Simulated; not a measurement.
# SrC2: the effect of functional

SrC2:

```
Sr C
1.0
    -2.02935    2.02935    3.33728
     2.02935   -2.02935    3.33728
     2.02935    2.02935   -3.33728
Sr C
1 2
Direct
  0.00000 0.00000 0.00000
  0.58800 0.58800 0.00000
  0.41200 0.41200 0.00000
```

The cell isn't the ideal one: volume scaled by 0.96.

Alike in all runs:

```yaml
Program: an electronic-structure code
Task: single point
Potentials_or_basis: all-electron LAPW, scalar-relativistic
Basis_error_allowed: 0.002 eV/atom
k_mesh: 9 × 9 × 9
Occupations: fermi-dirac, width 0.05 eV
Spin: no spin polarisation
```

| functional | cutoff | gap on the mesh (eV) | pressure (GPa) | largest force (eV/Å) |
| --- | --- | --- | --- | --- |
| LDA | 712 eV (chosen from the basis error) | 1.75 | 6.4 | 7.72 |
| PBEsol | 707 eV (chosen from the basis error) | 1.79 | 9.1 | 8.34 |
| r2SCAN | 705 eV (chosen from the basis error) | ? | ? | ? |

**Question.** What does the run with functional r2SCAN give?

**Answer.** gap on the mesh 2.25 eV; pressure 10.2 GPa; largest force 7.66 eV/Å.

Caveats: an odd mesh through Γ misses points on the zone boundary, where band edges often lie; forces of over 1 eV/Å show positions far from the minimum, so gaps and moduli don't describe the material at rest.

Wall time of the runs with 3 atoms in the input: LDA single point, 48 s; r2SCAN single point, 51 s; PBEsol single point, 54 s. They ran on 2 threads of Arm Neoverse V1. This isn't a like-for-like benchmark. The hosts were shared with other jobs. The program was a development build.
